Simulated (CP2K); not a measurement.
Write the native input for CP2K 2026.2 that does the following.

```
Task                                   : band structure
Functional                             : PBEsol
Potentials or basis                    : POTENTIAL_UZH Mo GTH-PBE-q14, Ti GTH-PBE-q12; TZVP-MOLOPT-PBE-GTH basis
Density cutoff                         : 6123 eV
k mesh                                 : 10 × 10 × 6
Occupations                            : fermi-dirac, width 0.1 eV
Spin                                   : no spin polarisation
SCF solver                             : diagonalisation with k points
Quickstep method                       : GPW
EPS_DEFAULT                            : 1.0E-10
EPS_SCF                                : 1.0E-6
MAX_SCF                                : 100
SCF_GUESS                              : ATOMIC
k points reduced by the point group    : yes
Mesh centred on Gamma                  : yes
CHOLESKY                               : OFF
EPS_EIGVAL                             : 1.0E-7
MIXING METHOD                          : BROYDEN_MIXING
MIXING ALPHA                           : 0.4
NBUFFER                                : 8
NGRIDS                                 : 5
Basis sets                             : Mo TZVP-MOLOPT-PBE-GTH-q14, Ti TZVP-MOLOPT-PBE-GTH-q12
Potentials                             : Mo GTH-PBE-q14 of POTENTIAL_UZH, Ti GTH-PBE-q12 of POTENTIAL_UZH
ADDED_MOS                              : [16]
Points a segment of the path (NPOINTS) : 10
Bands added on the path                : 2
REL_CUTOFF (Ry)                        : 60 Ry
MIXING BETA (1/bohr)                   : 1.5 1/bohr
CUTOFF of the grids                    : 450 Ry
```

The system is TiMo.

```xyz
2
Lattice="2.8480 0.0000 0.0000 -1.0647 2.6415 0.0000 0.0000 0.0000 4.2507" Properties=species:S:1:pos:R:3 pbc="T T T"
Mo    0.0000    0.0000    0.0000
Ti    0.8917    1.3208    2.1254
```

The cell comes from a database or a generator and needn't be the stable form of this composition.

These files were run (other wordings do the same):

timo_bands.inp

```
&GLOBAL
  PROJECT timo_bands
  RUN_TYPE ENERGY_FORCE
  PRINT_LEVEL LOW
&END GLOBAL
&FORCE_EVAL
  METHOD QS
  STRESS_TENSOR ANALYTICAL
  &DFT
    BASIS_SET_FILE_NAME BASIS_MOLOPT_UZH
    POTENTIAL_FILE_NAME POTENTIAL_UZH
    &MGRID
      CUTOFF 450
      REL_CUTOFF 60
      NGRIDS 5
    &END MGRID
    &QS
      METHOD GPW
      EPS_DEFAULT 1.0E-10
    &END QS
    &KPOINTS
      SCHEME MONKHORST-PACK 10 10 6
      GAMMA_CENTERED T
      SYMMETRY T
      SYMMETRY_BACKEND SPGLIB
    &END KPOINTS
    &SCF
      SCF_GUESS ATOMIC
      EPS_SCF 1.0E-6
      MAX_SCF 100
      ADDED_MOS 16
      CHOLESKY OFF
      EPS_EIGVAL 1.0E-7
      &DIAGONALIZATION ON
        ALGORITHM STANDARD
      &END DIAGONALIZATION
      &MIXING ON
        METHOD BROYDEN_MIXING
        ALPHA 0.4
        BETA 1.5
        NBUFFER 8
      &END MIXING
      &SMEAR ON
        METHOD FERMI_DIRAC
        ELECTRONIC_TEMPERATURE 1160.45
      &END SMEAR
    &END SCF
    &XC
      &XC_FUNCTIONAL
        &GGA_X_PBE_SOL
        &END GGA_X_PBE_SOL
        &GGA_C_PBE_SOL
        &END GGA_C_PBE_SOL
      &END XC_FUNCTIONAL
    &END XC
    &PRINT
      &KPOINTS ON
      &END KPOINTS
      &MULLIKEN ON
      &END MULLIKEN
      &MO ON
        ENERGIES T
        OCCUPATION_NUMBERS T
        &EACH
          QS_SCF 0
        &END EACH
        ADD_LAST NUMERIC
      &END MO
      &BAND_STRUCTURE
        FILE_NAME bands.bs
        ADDED_MOS 2
        &KPOINT_SET
          UNITS B_VECTOR
          NPOINTS 10
          SPECIAL_POINT GAMMA 0.00000000 0.00000000 0.00000000
          SPECIAL_POINT X 0.36394723 0.36394723 0.00000000
          SPECIAL_POINT S 0.00000000 0.50000000 0.00000000
          SPECIAL_POINT R 0.00000000 0.50000000 0.50000000
          SPECIAL_POINT A 0.36394723 0.36394723 0.50000000
          SPECIAL_POINT Z 0.00000000 0.00000000 0.50000000
          SPECIAL_POINT GAMMA 0.00000000 0.00000000 0.00000000
          SPECIAL_POINT Y -0.50000000 0.50000000 0.00000000
          SPECIAL_POINT X1 -0.36394723 0.63605277 0.00000000
          SPECIAL_POINT A1 -0.36394723 0.63605277 0.50000000
          SPECIAL_POINT T -0.50000000 0.50000000 0.50000000
          SPECIAL_POINT Y -0.50000000 0.50000000 0.00000000
        &END KPOINT_SET
        &KPOINT_SET
          UNITS B_VECTOR
          NPOINTS 10
          SPECIAL_POINT Z 0.00000000 0.00000000 0.50000000
          SPECIAL_POINT T -0.50000000 0.50000000 0.50000000
        &END KPOINT_SET
      &END BAND_STRUCTURE
    &END PRINT
  &END DFT
  &SUBSYS
    &CELL
      A 2.8479936316 0.0000000000 0.0000000000
      B -1.0646527624 2.6415113517 0.0000000000
      C 0.0000000000 0.0000000000 4.2507215034
      PERIODIC XYZ
    &END CELL
    &COORD
      Mo  0.0000000000 0.0000000000 0.0000000000
      Ti  0.8916704346 1.3207556759 2.1253607517
    &END COORD
    &KIND Mo
      BASIS_SET TZVP-MOLOPT-PBE-GTH-q14
      POTENTIAL GTH-PBE-q14
    &END KIND
    &KIND Ti
      BASIS_SET TZVP-MOLOPT-PBE-GTH-q12
      POTENTIAL GTH-PBE-q12
    &END KIND
    &PRINT
      &ATOMIC_COORDINATES ON
      &END ATOMIC_COORDINATES
      &CELL ON
      &END CELL
    &END PRINT
  &END SUBSYS
  &PRINT
    &FORCES ON
    &END FORCES
    &STRESS_TENSOR ON
    &END STRESS_TENSOR
  &END PRINT
&END FORCE_EVAL
```

Potentials or basis: POTENTIAL_UZH Mo GTH-PBE-q14, Ti GTH-PBE-q12; TZVP-MOLOPT-PBE-GTH basis.

Launch:

```sh
$ OMP_NUM_THREADS=1 cp2k.psmp -i timo_bands.inp -o timo_bands.out
```

Results of the run:

```json
{
 "Pressure": "-5.2 GPa",
 "Band gap on the k mesh": "none (metal or under the smearing width)",
 "Mulliken charges": "Mo -0.37; Ti +0.37 e"
}
```

Caveat: Mulliken charges move with the basis; the potentials were made for another functional, which shifts forces and pressure; the basis of atomic orbitals isn't converged, which shifts pressures, moduli and gaps.

Wall time 2.2 min on 1 thread of Arm Neoverse V2 (shared host), peak memory 0.42 GiB.
